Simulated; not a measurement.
# YAu: how the free axis answers a strain

YAu, Pm-3m, a = 3.550 Å. The structure is a COD entry; whether it is the stable form wasn't checked. The program: PBEsol, PAW, 420 eV, Γ-centred 12×12×12 mesh on 2 atoms, Gaussian smearing 0.10 eV; no spin polarisation. Series: biaxial strain in the a-b plane, c and atoms relaxed; x is the strain in per cent. y is the change of c in per cent of 3.550 Å.

| x (%) | y (%) |
| --- | --- |
| -3.0 | 3.71 |
| -2.0 | 2.07 |
| -1.0 | ? |
| 0.0 | 0.00 |
| 1.0 | -0.88 |
| 2.0 | -1.81 |
| 3.0 | -2.78 |

Q: Fit y = c1 x + c2 x² to the other rows, say what c1 measures, and predict the missing y.

A: Least squares on the rows shown. y = −1.043 x + 0.04909 x². With no stress along c, c1 = −2C12/C11 = -1.043. With a term in x³ added, the coefficient of x becomes -0.8880, 15 % less, which shows how far this figure hangs on the form. At x = -1.0 the fit asked for gives 1.09 %. The run gave 0.90 %, so the fit is 0.19 % too high, within twice the rms miss on the fitted rows (0.14 %).

Spin–orbit coupling is left out, which can shift energies with elements as heavy as these.

Wall time of the runs with 2 atoms in the input, where recorded: PBEsol single point, 3.2 s; PBEsol cell relaxation (6 runs), 30 to 38 s each. They ran on one thread (processor not recorded). Each time covers all that its run computed. The program was a development build.
